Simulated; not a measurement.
# SnAu (Yuanjiangite) under changes of volume

One of the cells (22.210 Å³/atom); the others are scaled copies at fixed shape and fractional positions:

```
Au Sn
1.0
     4.31400    0.00000    0.00000
    -2.15700    3.73603    0.00000
     0.00000    0.00000    5.51200
Au Sn
2 2
Direct
  0.00000 0.00000 0.50000
  0.00000 0.00000 0.00000
  0.66667 0.33333 0.75000
  0.33333 0.66667 0.25000
```

| Property | Result |
| --- | --- |
| Program | unnamed code |
| Functional | PBEsol |
| Potentials or basis | built-in PAW |
| Cutoff | 420 eV (not typed: the program's choice for these potentials) |
| k mesh | 7 × 7 × 5 |
| Occupations | fermi-dirac, width 0.05 eV |
| Spin | no spin polarisation |

| volume (Å³/atom) | energy over the lowest point (meV/atom) | pressure (GPa) |
| --- | --- | --- |
| 20.877 | 40.52 | 8.5 |
| 21.321 | 20.95 | 5.9 |
| 21.765 | ? | ? |
| 22.210 | 1.64 | 1.5 |
| 22.654 | 0.00 | -0.2 |
| 23.098 | 2.77 | -1.8 |
| 23.542 | 9.46 | -3.1 |

**Question.** What does the run at 21.765 Å³/atom give?

**Answer.** Energy over the lowest point 8.34 meV/atom; pressure 3.6 GPa.

Worked out: A Birch-Murnaghan fit of order 3 (a polynomial in V^(-2/3)) to the other rows has its minimum at 22.58 Å³/atom with B0 = V·E''(V) = 83 GPa and B' = 6.6 at fixed shape and positions, which overstates the stiffness. It gives 8.33 meV/atom at 21.765 Å³/atom, against the run's 8.34, and -dE/dV = 3.4 GPa, against 3.6.

Energies are extrapolated to zero smearing.

Caveats: the PAW data sets come from PBE, with cores solved anew for the run's functional, which leaves a small shift of forces and pressure.

Run times: 7 timed runs behind this (PBEsol single point; inputs of 4 atoms) took 2.6 to 3.9 s of wall time each (median 2.9 s), on one thread of Intel Xeon at 2.3 GHz. Launch command: `dft run input.yaml --threads 1 --pin off --max-ram 3584MiB --backend cpu --events-out ev --progress --plain --runs-dir out`. The hosts were shared, so the times are rough. The program was a development build.
